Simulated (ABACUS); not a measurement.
# Ta2C (P-3m1) in ABACUS: a series of runs, part 2 of 2

ABACUS 3.10.1. Earlier steps stand in the parts before.

**3. Single point, PBE (atoms moved at random, drawn with an rms of 0.05 Å)**

File INPUT:

```
INPUT_PARAMETERS
suffix              Ta2C
calculation         scf
basis_type          lcao
pseudo_dir          ./
orbital_dir         ./
symmetry            1
dft_functional      pbe
ecutwfc             100
pseudo_rcut         10
nspin               1
nbands              19
ks_solver           genelpa
smearing_method     fd
smearing_sigma      0.00367493
scf_thr             1e-07
scf_nmax            100
mixing_type         broyden
mixing_beta         0.7
cal_force           1
cal_stress          1
out_mul             1
out_chg             1
out_pot             2
out_elf             1
```

File STRU:

```
ATOMIC_SPECIES
Ta 180.9479 Ta.upf
C 12.0110 C.upf

NUMERICAL_ORBITAL
Ta_confined-atom_7au_3s2p2d1f.orb
C_confined-atom_6au_2s2p1d.orb

LATTICE_CONSTANT
1.8897261246

LATTICE_VECTORS
3.1059000000 0.0000000000 0.0000000000
-1.5529500000 2.6897883016 0.0000000000
0.0000000000 0.0000000000 4.9464000000

ATOMIC_POSITIONS
Direct

Ta
0.0
2
0.6786540000 0.3414230000 0.7517690000 1 1 1
0.3298610000 0.6662120000 0.2591680000 1 1 1

C
0.0
1
0.0109990000 -0.0004500000 0.0059950000 1 1 1
```

File KPT:

```
K_POINTS
0
Gamma
10 10 6 0 0 0
```

Potentials or basis: PseudoDojo NC SR 0.4.1 PBE standard, DZP LCAO (the cutoffs set its grid).

Run with:

```bash
$ OMP_NUM_THREADS=1 mpirun -np 4 abacus > log
```

running log:

```text
ABACUS v3.10.1

               Atomic-orbital Based Ab-initio Computation at UStc

 ------------------------------------------------------------------------------------

 READING GENERAL INFORMATION
                           global_out_dir = OUT.Ta2C/
                           global_in_card = INPUT
                               pseudo_dir = ./
                              orbital_dir = ./
                                    DSIZE = 4
                                    GSIZE = 1

 READING UNITCELL INFORMATION
                                    ntype = 2
                  lattice constant (Bohr) = 1.88973
              lattice constant (Angstrom) = 1

 READING ATOM TYPE 1
                               atom label = Ta
                      L=0, number of zeta = 3
                      L=1, number of zeta = 2
                      L=2, number of zeta = 2
                      L=3, number of zeta = 1
             number of atom for this type = 2

 READING ATOM TYPE 2
                               atom label = C
                      L=0, number of zeta = 2
                      L=1, number of zeta = 2
                      L=2, number of zeta = 1
             number of atom for this type = 1

                        TOTAL ATOM NUMBER = 3
DIRECT COORDINATES
    atom                   x                   y                   z     mag                  vx                  vy                  vz
taud_Ta1            0.6786540000        0.3414230000        0.7517690000  0.0000        0.0000000000        0.0000000000        0.0000000000
taud_Ta2            0.3298610000        0.6662120000        0.2591680000  0.0000        0.0000000000        0.0000000000        0.0000000000
taud_C1            0.0109990000        0.9995500000        0.0059950000  0.0000        0.0000000000        0.0000000000        0.0000000000

                          Volume (Bohr^3) = 278.863
                             Volume (A^3) = 41.3232

 Lattice vectors: (Cartesian coordinate: in unit of a_0)
              +3.1059                  +0                  +0
             -1.55295            +2.68979                  +0
                   +0                  +0             +4.9464
[... 229 lines left out ...]
                                ParaV.nnr = 53859
                                 init_chg = atomic

 LCAO ALGORITHM --------------- ION=   1  ELEC=   1--------------------------------

 Density error is 0.0988492943658
----------------------------------------------------------
     Energy           Rydberg                 eV
----------------------------------------------------------
 E_KohnSham     -272.3005703847      -3704.8393258822
 E_Harris       -274.4255196725      -3733.7507441576
 E_Fermi        1.3845402024         18.8376358627
----------------------------------------------------------
[... 91 lines left out ...]
 Density error is 6.78186524255e-08
----------------------------------------------------------
     Energy           Rydberg                 eV
----------------------------------------------------------
 E_KohnSham     -272.5837687402      -3708.6924371816
 E_KS(sigma->0) -272.5835016562      -3708.6888033168
 E_Harris       -272.5837678369      -3708.6924248914
 E_band         -14.4446317767       -196.5292976754
 E_one_elec     -31.5582734348       -429.3723377552
 E_Hartree      31.3192159488        426.1197937959
 E_xc           -63.5323676176       -864.4022070299
 E_Ewald        -208.8118094686      -2841.0304184627
 E_entropy(-TS) -0.0005341681        -0.0072677296
 E_descf        0.0000000000         0.0000000000
 E_exx          0.0000000000         0.0000000000
 E_Fermi        1.3522252051         18.3979677689
----------------------------------------------------------

 charge density convergence is achieved
 final etot is -3708.6924372 eV
 EFERMI = 18.397967769 eV
The vacuum level is 17.98914402 eV

 STATE ENERGY(eV) AND OCCUPATIONS    NSPIN == 1
 1/304 kpoint (Cartesian) = 0.0000 0.0000 0.0000 (1174 pws)
       1       -49.5694     0.00333333
       2       -49.5023     0.00333333
       3       -16.5067     0.00333333
       4       -15.8384     0.00333333
       5       -15.8276     0.00333333
       6       -15.7289     0.00333333
[... 104 lines left out ...]
       6       -16.0195     0.00333333
[... 11 lines left out ...]
      18        22.9855    4.74724e-43
      19        23.4473    4.62238e-47

[... levels at 298 further k points ...]

 correction force for each atom along direction 1 is 1.11910e-06
 correction force for each atom along direction 2 is 1.86956e-07
 correction force for each atom along direction 3 is 4.42070e-07
------------------------------------------------------------------------------------------
 TOTAL-FORCE (eV/Angstrom)
------------------------------------------------------------------------------------------
                       Ta1         0.0712013503        -0.2285924660        -0.0576374822
                       Ta2         0.4401918761        -0.0015440547         0.1132822272
                        C1        -0.5113932263         0.2301365208        -0.0556447450
------------------------------------------------------------------------------------------

----------------------------------------------------------------
 TOTAL-STRESS (KBAR)
----------------------------------------------------------------
        45.0290989255         0.2011040582        10.0534983621
         0.2011040582        44.0398665608         5.9469663304
        10.0534983621         5.9469663304        34.9420574105
----------------------------------------------------------------
 TOTAL-PRESSURE: 41.337008 KBAR

 --------------------------------------------
 !FINAL_ETOT_IS -3708.6924371815935046 eV
 --------------------------------------------
```

What came out:

```yaml
Free_energy: -3708.6924 eV
Pressure: 4.1 GPa
Largest_force: 0.564 eV/Å
Band_gap_on_the_k_mesh: none (metal or under the smearing width)
Mulliken_charges: Ta +0.32; C -0.64 e
```

Forces in eV/Å, atoms in the order of the input:
```
Ta   0.071 -0.229 -0.058
Ta   0.440 -0.002  0.113
C   -0.511  0.230 -0.056
```

Levels at points of the mesh, in eV from the Fermi level:
```csv
k point,band 13,band 14,band 15,band 16,band 17,band 18
"(0.00, 0.00, 0.00)",-3.10,-0.05,0.45,0.55,1.02,1.21
"(0.50, 0.00, 0.00)",-3.68,-1.85,-0.39,3.35,3.42,4.59
"(0.00, 0.50, 0.00)",-3.71,-1.86,-0.26,3.11,3.45,4.60
"(0.50, 0.50, 0.00)",-3.74,-1.86,-0.27,3.13,3.45,4.59
"(0.00, 0.00, 0.50)",-1.89,-1.59,-0.30,-0.26,2.87,2.96
"(0.50, 0.00, 0.50)",-2.47,-1.20,-1.12,1.43,1.59,4.30
"(0.00, 0.50, 0.50)",-2.53,-1.25,-1.03,1.31,1.51,4.29
"(0.50, 0.50, 0.50)",-2.54,-1.25,-1.04,1.36,1.48,4.29
```

Caveat: the atomic orbitals were generated for these runs and aren't a published set; Mulliken charges move with the basis; the basis of atomic orbitals isn't converged, which shifts pressures, moduli and gaps. Spin-orbit coupling is left out, which matters for the levels of Ta.
